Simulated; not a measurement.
ZnP2O6: what a change does to the field gradients

Base: a measured structure from the Crystallography Open Database (COD) whose atoms were relaxed with PBE, the cell held.

```
Zn P O
1.0
     4.86700   -4.44450    0.00000
     4.86700    4.44450    0.00000
    -1.57396    0.00000    4.70681
Zn P O
2 4 12
Cartesian
  4.4735 -3.3935 1.1767
  3.6865 3.3935 3.5301
  6.5563 -0.8057 1.1190
  2.3907 -0.8057 1.2344
  1.6037 0.8057 3.5878
  5.7693 0.8057 3.4724
  3.3937 -0.0896 0.1962
  5.5533 -0.0896 2.1572
  4.7663 0.0896 4.5106
  2.6067 0.0896 2.5496
  7.9848 -0.6603 1.5972
  0.9623 -0.6603 0.7562
  0.1753 0.6603 3.1096
  7.1978 0.6603 3.9506
  6.0299 -2.1742 0.8524
  2.9171 -2.1742 1.5010
  2.1301 2.1742 3.8544
  5.2430 2.1742 3.2058
```

Atom numbers follow the list; atoms alike are taken as one site, whose name carries the number of the first.

Method: Kohn–Sham DFT, PBE, plane waves and PAW, scalar-relativistic, 420 eV cutoff, Γ-centred 4×4×5 k-points, Fermi–Dirac smearing 0.02 eV.

(1) Variant: x stretched by 2 %, ions relaxed. What happens to the gradients (10²¹ V/m²)?

## Answers

(1) 

```csv
site,atoms,V_zz base,η base,V_zz variant,η variant
Zn,"1, 2",-2.27,0.16,-3.16,0.35
P,"3, 4, 5, 6",-6.88,0.33,-6.88,0.31
O7,"7, 8, 9, 10",14.08,0.36,14.12,0.37
O11,"11, 12, 13, 14",9.37,0.53,9.54,0.51
O15,"15, 16, 17, 18",10.06,0.17,10.16,0.18
```

The largest change of V_zz is on Zn, from -2.27 to -3.16. In per cent, |V_zz| changes by +39 on Zn, 0 on P, 0 to +2 on O (all sites that start above 0.5). Where |V_zz| stays above 0.1, η moves most on Zn, from 0.16 to 0.35.

For the base: At this cell the principal stresses reach 5 GPa in size with PBE, which can matter for small gradients.

Cost: of two timed runs behind this (inputs of 18 atoms), the shorter took 2.4 min of wall time and the longer 2.5 min, on one thread of Arm Neoverse V2. Launch command: `dft run input.yaml --threads 1 --pin off --max-ram 3072MiB --backend cpu --events-out ev --progress --plain --runs-dir out`. The hosts were shared, and the program was a development build.
